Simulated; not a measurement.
## ZnO with an O vacancy: Gradients around a point defect

Defect: an O vacancy, neutral cell, 31 atoms; a supercell of ZnO (wurtzite type, P6_3mc) built from a COD entry, with the ions relaxed around the defect (PBE).

```
Zn O
1.0
     6.49862    0.00000    0.00000
    -3.24931    5.62797    0.00000
     0.00000    0.00000   10.41142
Zn O
16 15
Direct
  0.17907 0.32093 0.24169
  0.16794 0.33206 0.75344
  0.17907 0.85814 0.24169
  0.16794 0.83588 0.75344
  0.64186 0.32093 0.24169
  0.66412 0.33206 0.75344
  0.66667 0.83333 0.25033
  0.66667 0.83333 0.74566
  0.33333 0.16667 0.02908
  0.33333 0.16667 0.49967
  0.33448 0.66724 0.99960
  0.32983 0.66492 0.49656
  0.83276 0.16552 0.99960
  0.83508 0.17017 0.49656
  0.83276 0.66724 0.99960
  0.83508 0.66492 0.49656
  0.33333 0.16667 0.68914
  0.33099 0.66549 0.19107
  0.32992 0.66496 0.68905
  0.83451 0.16901 0.19107
  0.83504 0.17008 0.68905
  0.83451 0.66549 0.19107
  0.83504 0.66496 0.68905
  0.16821 0.33179 0.43325
  0.17108 0.32892 0.94534
  0.16821 0.83641 0.43325
  0.17108 0.84216 0.94534
  0.66359 0.33179 0.43325
  0.65784 0.32892 0.94534
  0.66667 0.83333 0.44123
  0.66667 0.83333 0.93748
```

Atoms are numbered from 1 in the order listed; like atoms form one site, named after its first atom.

The vacancy sits at fractional position (0.3333, 0.1667, 0.1895).

Computed with an electronic-structure code: DFT, PBE, plane waves and PAW, scalar-relativistic, collinear spin, 420 eV cutoff, Γ-centred 3×3×2 k-points, Fermi–Dirac smearing 0.01 eV. Start moments as typed (μB): 0.5 0 0.5 0 0.5 0 0 0 0.5 0 0 0 0 0 0 0 0 0 0 0 0 0 0 0 0 0 0 0 0 0 0 by atom.

C_Q = eQV_zz/h, which is 24.18 MHz for Q = 1 b and V_zz = 10²¹ V/m²; η = (V_xx − V_yy)/V_zz.

Moments used: Q(67Zn) = 122.0 mb; Q(17O) = -25.58 mb.

The last gradient column comes from a run on the pure host: its own cell of 4 atoms at the same lattice, PBE, 12×12×7 k-points, ions relaxed with PBE. Small differences can come from the two k-meshes. Its pressure is 5 GPa.

Problem. What gradients do the nuclei at and around the defect feel?

Solution. The start moments die out, and the cell ends without spin.

```
site  atoms alike  distance (Å)  V_zz (10²¹ V/m²)     η  C_Q (MHz)  V_zz (η) in the pure host
 Zn9            1          1.67              1.12  0.00       3.29                0.52 (0.00)
 Zn1            3          1.82              3.14  0.12       9.28                0.52 (0.00)
 O25            3          3.13              1.56  0.92     -0.968               -0.27 (0.00)
 O24            3          3.15              1.48  0.39     -0.914               -0.27 (0.00)
Zn10            1          3.23             -0.34  0.00     -0.990                0.52 (0.00)
 O18            3          3.25              2.42  0.61      -1.50               -0.27 (0.00)
Zn11            3          3.80              1.21  0.07       3.58                0.52 (0.00)
 Zn7            1          3.81              0.21  0.00      0.611                0.52 (0.00)
Zn12            3          4.56              0.70  0.08       2.07                0.52 (0.00)
 Zn8            1          5.95              1.05  0.00       3.09                0.52 (0.00)
 O19            3          6.13              0.21  0.94     -0.130               -0.27 (0.00)
```

The nearest sites are listed, then the nearest (where missing) and the farthest of each element: 11 of 15 sites, with |V_zz| up to 0.68 on the others.

Against the pure host, among the host's own atoms, the gradient tensor moves most on Zn1 at 1.82 Å, by 3.36 along its most changed direction (V_zz from 0.52 to 3.14, now along another axis); on O19, the farthest listed (6.13 Å), it moves by 0.44. On Zn1 and O18 the largest value lies along another axis than in the host, so the two V_zz can't be compared directly. On Zn10 the defect's part outweighs the host's, and V_zz turns sign along the same axis.

The defect repeats with the cell of 31 atoms, so it feels its images. O18, Zn11, Zn7, Zn12, Zn8 and O19 lie about as near to a second image as to the first, so V_zz and η there (zeros too) aren't those beside a lone defect.  Where η is near 1 the sign of V_zz means little.

Run times: of two timed runs behind this (inputs of 4 to 31 atoms), the shorter needed 39 s of wall time and the longer 1.7 min, on 1 to 4 threads of Arm Neoverse N1 or Arm Neoverse V2. Launch command of the longer: `dft run input.yaml --threads 4 --pin off --max-ram 8192MiB --backend cpu --events-out ev --progress --plain --runs-dir out`. The machines were shared, so the times are rough. The program was a development build.
